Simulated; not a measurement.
The system is CsSnI3.

```
Cs I Sn
1.0
     6.20570    0.00000    0.00000
     0.00000    6.20570    0.00000
     0.00000    0.00000    6.20570
Cs I Sn
1 3 1
Direct
  0.00000 0.00000 0.00000
  0.50000 0.50000 0.00000
  0.50000 0.00000 0.50000
  0.00000 0.50000 0.50000
  0.50000 0.50000 0.50000
```

Base run:

| Property | Result |
| --- | --- |
| Program | unnamed code |
| Functional | PBE |
| Potentials or basis | all-electron LAPW, scalar-relativistic |
| Cutoff | 174 eV (chosen from the basis error) |
| Basis error allowed | 0.002 eV/atom |
| k mesh | 5 × 5 × 5 |
| Occupations | fermi-dirac, width 0.05 eV |
| Spin | no spin polarisation |

Its results: pressure 0.5 GPa.

**Question.** After a change of settings the same cell gave: pressure -1.6 GPa. Which change was it?
A. functional from PBE to LDA
B. functional from PBE to PBEsol
C. functional from PBE to r2SCAN

**Answer.** A.

LDA binds more tightly than PBE, so the same cell stands under less pressure.

Caveats: the cell was measured hot, at 500 K.

Time and hardware: 4 timed runs behind this (inputs of 5 atoms) took 7.8 to 10 s of wall time each, on 4 threads of Intel Xeon 6975P-C (Granite Rapids). Among them: PBEsol band structure, 7.8 s; r2SCAN band structure, 10 s. This isn't a like-for-like benchmark. The hosts were shared, and the program was a development build.
